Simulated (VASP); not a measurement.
# Ti4S3 in VASP: reference runs

Reference runs on Ti4S3: the cell as given.

Everything below comes from runs of VASP 6.6.1. Logs are shortened: lines on timing, memory, paths and dates and some standing lists are left out, and cuts for length are marked.

## Step 1: The cell of the first run

The cell holds a slab with vacuum, 7 atoms: a = 3.267 Å, b = 3.267 Å, c = 24.651 Å, α = 90.00°, β = 90.00°, γ = 120.00°.

## Step 2: Single point, PBE (the (0 0 1) slab of TiS, cut from the database cell, not relaxed)

File INCAR:

```
SYSTEM = Ti4S3
  PREC = Accurate
  ENCUT = 520
  EDIFF = 1E-7
  ISMEAR = -1
  SIGMA = 0.05
  LREAL = .False.
  LASPH = .True.
  NELM = 80
  ALGO = Normal
  ISIF = 2
  LWAVE = .False.
  LCHARG = .True.
  LDIPOL = .True.
  IDIPOL = 3
  DIPOL = 0.5 0.5 0.500
  GGA = PE
  LELF = .True.
  LVHAR = .True.
  LVACPOTAV = .True.
  NBANDS = 42
```

File KPOINTS:

```
regular mesh
0
Gamma
  9 9 1
  0 0 0
```

File POSCAR:

```
Ti4S3
1.0
    3.2671707815      0.0000000000      0.0000000000
   -1.6335853907      2.8294528953      0.0000000000
    0.0000000000      0.0000000000     24.6511863300
Ti S
4 3
Direct
    0.6666666700      0.3333333400      0.3042449925
    0.6666666700      0.3333333400      0.4347483308
    0.6666666700      0.3333333400      0.5652516692
    0.6666666700      0.3333333400      0.6957550075
    0.0000000000      0.0000000000      0.3694966617
    0.0000000000      0.0000000000      0.5000000000
    0.0000000000      0.0000000000      0.6305033383
```

Potentials or basis: VASP PAW PBE potentials, release 64 (Ti_sv, S).

The run is started by

```sh
$ cat potpaw_PBE.64/Ti_sv/POTCAR potpaw_PBE.64/S/POTCAR > POTCAR
$ mpirun -np 1 vasp_std > vasp.out
```

OUTCAR:

```text
SYSTEM = Ti4S3
   PREC = Accurate
   ENCUT = 520
   EDIFF = 1E-7
   ISMEAR = -1
   LREAL = .False.
   LASPH = .True.
   NELM = 80
   ISIF = 2
   GGA = PE

 ion  position               nearest neighbor table
   1  0.667  0.333  0.304-   5 2.48   5 2.48   5 2.48
   2  0.667  0.333  0.435-   5 2.48   6 2.48   5 2.48   5 2.48   6 2.48   6 2.48
   3  0.667  0.333  0.565-   7 2.48   6 2.48   7 2.48   7 2.48   6 2.48   6 2.48
   4  0.667  0.333  0.696-   7 2.48   7 2.48   7 2.48
   5  0.000  0.000  0.369-   2 2.48   1 2.48   2 2.48   2 2.48   1 2.48   1 2.48
   6  0.000  0.000  0.500-   2 2.48   3 2.48   2 2.48   3 2.48   2 2.48   3 2.48
   7  0.000  0.000  0.631-   3 2.48   4 2.48   3 2.48   3 2.48   4 2.48   4 2.48

  LATTYP: Found a hexagonal cell.
 ALAT       =     3.2671707815
 C/A-ratio  =     7.5451171606

  Lattice vectors:

 A1 = (   3.2671707815,   0.0000000000,   0.0000000000)
 A2 = (  -1.6335853907,   2.8294528953,   0.0000000000)
 A3 = (   0.0000000000,   0.0000000000,  24.6511863300)

Analysis of symmetry for initial positions (statically):
=====================================================================
 Subroutine PRICEL returns:
 Original cell was already a primitive cell.

 Routine SETGRP: Setting up the symmetry group for a
 hexagonal supercell.

 Subroutine GETGRP returns: Found 12 space group operations
 (whereof 12 operations were pure point group operations)
 out of a pool of 24 trial point group operations.

The static configuration has the point symmetry D_3h.

Analysis of symmetry for dynamics (positions and initial velocities):
=====================================================================
 Subroutine PRICEL returns:
 Original cell was already a primitive cell.

 Routine SETGRP: Setting up the symmetry group for a
 hexagonal supercell.

 Subroutine GETGRP returns: Found 12 space group operations
 (whereof 12 operations were pure point group operations)
 out of a pool of 24 trial point group operations.

The dynamic configuration has the point symmetry D_3h.

 Subroutine INISYM returns: Found 12 space group operations
 (whereof 12 operations are pure point group operations),
 and found     1 'primitive' translations

----------------------------------------------------------------------------------------

                                     Primitive cell

  volume of cell :     227.8831

  direct lattice vectors                    reciprocal lattice vectors
     3.267170781  0.000000000  0.000000000     0.306075215  0.176712608  0.000000000
    -1.633585391  2.829452895  0.000000000     0.000000000  0.353425216  0.000000000
     0.000000000  0.000000000 24.651186330     0.000000000  0.000000000  0.040565999

  length of vectors
     3.267170781  3.267170781 24.651186330     0.353425216  0.353425216  0.040565999

  position of ions in fractional coordinates (direct lattice)
     0.666666670  0.333333340  0.304244993
     0.666666670  0.333333340  0.434748331
     0.666666670  0.333333340  0.565251669
     0.666666670  0.333333340  0.695755007
     0.000000000  0.000000000  0.369496662
     0.000000000  0.000000000  0.500000000
     0.000000000  0.000000000  0.630503338

  ion indices of the primitive-cell ions
   primitive index   ion index
                 1           1
                 2           2
                 3           3
                 4           4
                 5           5
                 6           6
                 7           7

----------------------------------------------------------------------------------------

 KPOINTS: regular mesh

Automatic generation of k-mesh.
 Grid dimensions read from file:
 generate k-points for:    9    9    1

 Generating k-lattice:

  Cartesian coordinates                     Fractional coordinates (reciprocal lattice)
     0.034008357  0.019634734  0.000000000     0.111111111  0.000000000  0.000000000
     0.000000000  0.039269468  0.000000000     0.000000000  0.111111111  0.000000000
     0.000000000  0.000000000  0.040565999     0.000000000  0.000000000  1.000000000

  Length of vectors
     0.039269468  0.039269468  0.040565999

  Shift w.r.t. Gamma in fractional coordinates (k-lattice)
     0.000000000  0.000000000  0.000000000

 Subroutine IBZKPT returns following result:
 ===========================================

 Found     12 irreducible k-points:

 Following reciprocal coordinates:
            Coordinates               Weight
  0.000000  0.000000  0.000000      1.000000
  0.111111  0.000000  0.000000      6.000000
  0.222222  0.000000  0.000000      6.000000
  0.333333 -0.000000  0.000000      6.000000
  0.444444  0.000000  0.000000      6.000000
  0.111111  0.111111  0.000000      6.000000
  0.222222  0.111111  0.000000     12.000000
  0.333333  0.111111  0.000000     12.000000
  0.444444  0.111111  0.000000      6.000000
  0.222222  0.222222  0.000000      6.000000
  0.333333  0.222222  0.000000     12.000000
  0.333333  0.333333  0.000000      2.000000
   k-points           NKPTS =     12   k-points in BZ     NKDIM =     12   number of bands    NBANDS=     42
   number of dos      NEDOS =    301   number of ions     NIONS =      7
   total plane-waves  NPLWV = 110592
   dimension x,y,z NGX =    24 NGY =   24 NGZ =  192
   dimension x,y,z NGXF=    48 NGYF=   48 NGZF=  384
   ions per type =               4   3
   NGX,Y,Z   is equivalent  to a cutoff of  12.21, 12.21, 12.95 a.u.
   NGXF,Y,Z  is equivalent  to a cutoff of  24.42, 24.42, 25.90 a.u.
 SYSTEM =  Ti4S3
   PREC   = accura    normal or accurate (medium, high low for compatibility)
   ISTART =      0    job   : 0-new  1-cont  2-samecut
   ICHARG =      2    charge: 1-file 2-atom 10-const
   ISPIN  =      1    spin polarized calculation?
   LNONCOLLINEAR =      F non collinear calculations
   LSORBIT =      F    spin-orbit coupling
   LASPH  =      T    aspherical Exc in radial PAW
   ENCUT  =  520.0 eV  38.22 Ry    6.18 a.u.   6.07  6.07 45.83*2*pi/ulx,y,z
   NELM   =     80;   NELMIN=  2; NELMDL= -5     # of ELM steps
   EDIFF  = 0.1E-06   stopping-criterion for ELM
   LREAL  =      F    real-space projection
   EDIFFG = 0.1E-05   stopping-criterion for IOM
   NSW    =      0    number of steps for IOM
   IBRION =     -1    ionic relax: 0-MD 1-quasi-New 2-CG
   NFREE  =      0    steps in history (QN), initial steepest desc. (CG)
   ISIF   =      2    stress and relaxation
   ISYM   =      2    0-nonsym 1-usesym 2-fastsym
   POTIM  = 0.5000    time-step for ionic-motion
   TEBEG  =    0.0;   TEEND  =   0.0 temperature during run
   PSTRESS=    0.0 pullay stress
   NELECT =      66.0000    total number of electrons
   NUPDOWN=      -1.0000    fix difference up-down
   EMIN   =  10.00;   EMAX   =-10.00  energy-range for DOS
   EFERMI =   0.00;   METHOD = LEGACY
   ISMEAR =    -1;   SIGMA  =   0.05  broadening in eV -4-tet -1-fermi 0-gaus
   EFERMI_NEDOS =   21; number of points for ismear=-14 and -15
   IALGO  =     38    algorithm
   IMIX   =      4    mixing-type and parameters
     AMIX     =   0.40;   BMIX     =  1.00
     AMIX_MAG =   1.60;   BMIX_MAG =  1.00
  volume/ion in A,a.u.               =      32.55       219.69
  Fermi-wavevector in a.u.,A,eV,Ry     =   1.083142  2.046842 15.962311  1.173197
  Thomas-Fermi vector in A             =   2.219201
   LORBIT       =      0    0 simple, 1 ext, 2 COOP (PROOUT), +10 PAW based schemes
   GGA     = PE    functional components
   LHFCALC =     F    Hartree Fock is set to
   AEXX    =    0.0000 exact exchange contribution
   IVDW    =     0    specifies the selected vdW correction
   LEPSILON=     F    determine dielectric tensor
   LRPA    =     F    only Hartree local field effects (RPA)
 non-spin polarized calculation
  energy-cutoff  :      520.00
  volume of cell :      227.88
 maximum number of plane-waves:      6222
   NGX = 13   NGY = 13   NGZ = 91

 dipolmoment           0.000000      0.000000      0.000000 electrons x Angstroem

 number of electron      65.9999983 magnetization

 dipolmoment           0.000000      0.000000     -0.000000 electrons x Angstroem

 Free energy of the ion-electron system (eV)
  ---------------------------------------------------
  ext. energy  EPLUGINS =         0.00000000
  ---------------------------------------------------
  free energy    TOTEN  =       -49.78395567 eV

  energy without entropy =      -49.68345112  energy(sigma->0) =      -49.73370340

 E-fermi :   2.3885     XC(G=0):  -6.4039

 val. band max:        2.3406636177   @ k =   0.2222   0.2222   0.0000
 cond. band min:       2.3886264310   @ k =   0.3333   0.1111   0.0000
 fundamental gap:      0.0479628133
 Fermi energy:         2.3884988430

 k-point     1 :       0.0000    0.0000    0.0000
  band No.  band energies     occupation
      1     -54.9290      2.00000
      2     -54.9289      2.00000
      3     -54.8717      2.00000
      4     -54.8645      2.00000
      5     -31.4020      2.00000
      6     -31.3889      2.00000
[... 34 lines left out ...]
     41       3.3914      0.00000
     42       3.7674      0.00000

 k-point     2 :       0.1111    0.0000    0.0000
  band No.  band energies     occupation
      1     -54.9267      2.00000
      2     -54.9267      2.00000
      3     -54.8692      2.00000
      4     -54.8621      2.00000
      5     -31.3975      2.00000
      6     -31.3851      2.00000
[... 34 lines left out ...]
     41       3.6783      0.00000
     42       3.7251      0.00000

 k-point     3 :       0.2222    0.0000    0.0000
  band No.  band energies     occupation
      1     -54.9210      2.00000
      2     -54.9210      2.00000
      3     -54.8629      2.00000
      4     -54.8559      2.00000
      5     -31.3859      2.00000
      6     -31.3752      2.00000
[... 357 lines left out ...]
      4     -54.8423      2.00000
      5     -31.3607      2.00000
      6     -31.3531      2.00000
[... 34 lines left out ...]
     41       4.3535      0.00000
     42       4.4428      0.00000

 k-point    12 :       0.3333    0.3333    0.0000
  band No.  band energies     occupation
      1     -54.9072      2.00000
      2     -54.9072      2.00000
      3     -54.8477      2.00000
      4     -54.8411      2.00000
      5     -31.3585      2.00000
      6     -31.3512      2.00000
[... 34 lines left out ...]
     41       4.2800      0.00000
     42       4.4935      0.00000

------------------------ aborting loop because EDIFF is reached ----------------------------------------

  FORCE on cell =-STRESS in cart. coord.  units (eV):
  Direction    XX          YY          ZZ          XY          YZ          ZX
  --------------------------------------------------------------------------------------
  -------------------------------------------------------------------------------------
  Total       -4.1204195     -4.1204195     -1.0702585     -0.0000000      0.0000000      0.0000000
  in kB      -28.9694258    -28.9694258     -7.5246645     -0.0000000      0.0000000      0.0000000
  external PRESSURE =     -21.8211720 kB  Pullay stress =       0.0000000 kB

 VOLUME and BASIS-vectors are now :
 -----------------------------------------------------------------------------
  energy-cutoff  :      520.00
  volume of cell :      227.88
      direct lattice vectors                 reciprocal lattice vectors
     3.267170781  0.000000000  0.000000000     0.306075215  0.176712608  0.000000000
    -1.633585391  2.829452895  0.000000000     0.000000000  0.353425216  0.000000000
     0.000000000  0.000000000 24.651186330     0.000000000  0.000000000  0.040565999

 POSITION                                       TOTAL-FORCE (eV/Angst)
 -----------------------------------------------------------------------------------
      1.63359      0.94315      7.50000        -0.000000      0.000000      0.420882
      1.63359      0.94315     10.71706        -0.000000     -0.000000     -0.152776
      1.63359      0.94315     13.93412        -0.000000     -0.000000      0.152776
      1.63359      0.94315     17.15119         0.000000      0.000000     -0.420882
      0.00000      0.00000      9.10853         0.000000      0.000000     -0.396456
      0.00000      0.00000     12.32559         0.000000      0.000000      0.000000
      0.00000      0.00000     15.54266         0.000000      0.000000      0.396456
 -----------------------------------------------------------------------------------
    total drift:                               -0.000000     -0.000138      0.000000

  FREE ENERGIE OF THE ION-ELECTRON SYSTEM (eV)
  ---------------------------------------------------
  free  energy   TOTEN  =       -49.7839556713 eV

  energy  without entropy=      -49.6834511249  energy(sigma->0) =      -49.73370340

 vacuum level on the upper side and lower side of the slab         6.638         6.638
```

It took 3.3 min on 1 thread of Intel Xeon Platinum 8488C (Sapphire Rapids), shared host; peak memory 0.36 GiB.

What came out:

```
Free energy                     : -49.7840 eV
Largest force                   : 0.421 eV/Å
Band gap on the k mesh          : none (metal or under the smearing width)
Work function of the upper face : 4.25 eV
Work function of the lower face : 4.25 eV
```

Forces in eV/Å, atoms in the order of the input:
```
Ti   0.000  0.000  0.421
Ti   0.000  0.000 -0.153
Ti   0.000  0.000  0.153
Ti   0.000  0.000 -0.421
S    0.000  0.000 -0.396
S    0.000  0.000  0.000
S    0.000  0.000  0.396
```

Levels at points of the mesh, in eV from the Fermi level:
| k point | band 30 | band 31 | band 32 | band 33 | band 34 | band 35 |
| --- | --- | --- | --- | --- | --- | --- |
| (0.00, 0.00, 0.00) | -0.89 | -0.44 | -0.23 | 0.03 | 0.03 | 0.20 |
